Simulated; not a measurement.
Crystal: Li2Se.

```xyz
3
Lattice="0.0000 3.0025 3.0025 3.0025 0.0000 3.0025 3.0025 3.0025 0.0000" Properties=species:S:1:pos:R:3 pbc="T T T"
Se    0.0000    0.0000    0.0000
Li    4.5038    4.5038    4.5038
Li    1.5012    1.5012    1.5012
```

Program: an electronic-structure code. Alike in all runs: task band structure; level PBEsol; cell as given; smearing fermi-dirac 0.05 eV; basis error allowed 0.002 eV/atom. Hardware: 2 threads of Intel(R) Xeon(R) 6975P-C (Granite Rapids), on a shared host.

**Question.** Order these runs on this cell by their wall time, lowest first.
A. potentials or basis all-electron LAPW, relativistic spinors; spin SOC, no magnetisation; k mesh 6 × 6 × 6; cutoff (eV) 151
B. potentials or basis all-electron LAPW, non-relativistic; spin off; k mesh 8 × 8 × 8; cutoff (eV) 150
C. potentials or basis all-electron LAPW, scalar-relativistic; spin off; k mesh 6 × 6 × 6; cutoff (eV) 151

**Answer.** C (1.2 s), B (2.9 s), A (6.1 s).

Caveats: relativity is left out, which matters for the heavier elements (some runs).
